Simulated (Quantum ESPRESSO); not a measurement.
Crystal: K2S.

```
K S
1.0
     0.00000    3.70694    3.70694
     3.70694    0.00000    3.70694
     3.70694    3.70694    0.00000
K S
2 1
Cartesian
  1.8535 1.8535 1.8535
  5.5604 5.5604 5.5604
  0.0000 0.0000 0.0000
```

The cell is a database's computed one.

Base run:

```yaml
Program: Quantum ESPRESSO 7.5
Functional: PBE
Potentials_or_basis: PseudoDojo 0.4.1 SR PBE standard
Cutoff: 1007 eV
Density_cutoff: 4027 eV
k_mesh: 4 × 4 × 4, shifted
Occupations: fermi-dirac, width 0.05 eV
Spin: no spin polarisation
```

Its results: pressure 0.4 GPa; electronic dielectric tensor (diagonal) 3.10.

**Question.** After a change of settings the same cell gave: pressure -0.6 GPa; electronic dielectric tensor (diagonal) 3.15. Which change was it?
A. functional from PBE to BLYP
B. functional from PBE to PBEsol; potentials or basis from PseudoDojo 0.4.1 SR PBE standard to PseudoDojo 0.4.1 SR PBEsol standard
C. functional from PBE to LDA; potentials or basis from PseudoDojo 0.4.1 SR PBE standard to PseudoDojo 0.4.1 SR LDA standard; cutoff from 1007 eV to 980 eV; density cutoff from 4027 eV to 3918 eV

**Answer.** B.

Timing: 6 timed runs behind this (inputs of 3 atoms) took 3 to 6.2 min of wall time each (median 5.5 min), on one thread of Intel Xeon Platinum 8375C (Ice Lake). The hosts were shared with other jobs.
